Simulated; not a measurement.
# NMR crystallography of AlAs with Zr replacing Al: given against relaxed positions

Start: a supercell of AlAs (zinc blende type, F-43m) built from an entry of the Crystallography Open Database (COD), with all atoms left at the host's positions.

Space group F-43m (No. 216); a = 16.9824 Å.

```csv
site,Wyckoff,site symmetry,x,y,z
Zr,4a,-43m,0.0000,0.0000,0.0000
Al2,48h,..m,0.1667,0.0000,0.1667
Al5,16e,.3m,0.3333,0.8333,0.1667
Al9,16e,.3m,0.6667,0.6667,0.3333
Al15,24f,2.mm,0.5000,0.6667,0.5000
As28,16e,.3m,0.0833,0.9167,0.0833
As29,24g,2.mm,0.2500,0.9167,0.2500
As33,48h,..m,0.5833,0.7500,0.4167
As41,16e,.3m,0.4167,0.5833,0.4167
As54,4c,-43m,0.7500,0.2500,0.7500
```

One atom of each set is listed; the run and its k-mesh use a cell of 54 atoms with edges of 12.01, 12.01, 12.01 Å.

All values are calculated (DFT, PBE, plane waves and PAW, scalar-relativistic, collinear spin, 420 eV cutoff, Γ-centred 2×2×2 k-points, Fermi–Dirac smearing 0.01 eV), not measured. Start moments as typed (μB): 1 on each Zr, none on the rest.

The largest force at the start is 1.8 eV/Å. Relaxing the ions at fixed cell moves them by 0.136 Å at most (atom 28, As) and 0.042 Å rms.

```
site  moved (Å)              first shell before               first shell after  V_zz before (10²¹ V/m²)  η before
  Zr      0.000                  4 As at 2.45 Å                  4 As at 2.59 Å                     0.00         –
 Al2      0.039                  4 As at 2.45 Å             4 As at 2.44–2.45 Å                     0.48      0.12
 Al5      0.008                  4 As at 2.45 Å             4 As at 2.44–2.45 Å                   -0.014      0.00
 Al9      0.001                  4 As at 2.45 Å                  4 As at 2.45 Å                   -0.046      0.00
Al15      0.005                  4 As at 2.45 Å                  4 As at 2.45 Å                   -0.026      0.54
As28      0.136  1 Zr at 2.45 Å, 3 Al at 2.45 Å  3 Al at 2.45 Å, 1 Zr at 2.59 Å                   -11.54      0.00
As29      0.006                  4 Al at 2.45 Å             4 Al at 2.44–2.45 Å                     1.27      0.21
As33      0.005                  4 Al at 2.45 Å             4 Al at 2.44–2.45 Å                    -0.40      0.18
As41      0.001                  4 Al at 2.45 Å             4 Al at 2.44–2.45 Å                   -0.092      0.00
```

Q: How do the gradients change?

A: 

```
site  V_zz after  η after  change of V_zz
  Zr        0.00        –            0.00
 Al2        0.66     0.41           +0.18
 Al5      -0.091     0.00           -0.08
 Al9      -0.048     0.00            0.00
Al15      -0.063     0.46           -0.04
As28       -8.93     0.00           +2.61
As29       -0.20     0.34               –
As33        0.31     0.46               –
As41      -0.069     0.00           +0.02
```

The largest change of V_zz along a kept axis is on As28, from -11.54 to -8.93. In per cent, |V_zz| changes by -23 on As (all sites that start above 2). Where |V_zz| stays above 0.1 and the axes keep their order, η moves most on Al2, from 0.12 to 0.41. On As29, As33 the largest principal value lies along another axis in the second run, so the two V_zz can't be compared directly. Other sites without a gradient aren't listed. The electronic state changes along with the positions (absolute moment from 1.0 to 0.4 μB), so the changes aren't those of geometry alone.

The defect repeats with the cell of 54 atoms, so it feels its images: sites between two images don't show the values beside a lone defect, and zeros or small values of η there can come from the images' arrangement. The defect cell has no gap above 0.1 eV on its mesh, so the values can hang on the smearing and the k-mesh. Without spin–orbit coupling (the program notes it for Zr) the gradients can shift by some per cent, and by up to a factor of two, as the program warns. The run lost most of its start moments on Zr; a state with other moments may lie lower.
Before: The neighbours have not yet relaxed around the defect (largest force 1.8 eV/Å), so a real crystal will differ.
After: The relaxation keeps the site symmetry -43m of the start, so the impurity can't leave its site; a distortion that would localise the partly filled state isn't explored.

Time and hardware: of two timed runs behind this (inputs of 54 atoms), the shorter took 2.3 min of wall time and the longer 6.3 min, on 4 threads of Arm Neoverse V1. Launch command: `dft run input.yaml --threads 4 --pin off --max-ram 10240MiB --backend cpu --events-out ev --progress --plain --runs-dir out`. The machines were shared with other jobs. The program was a development build.
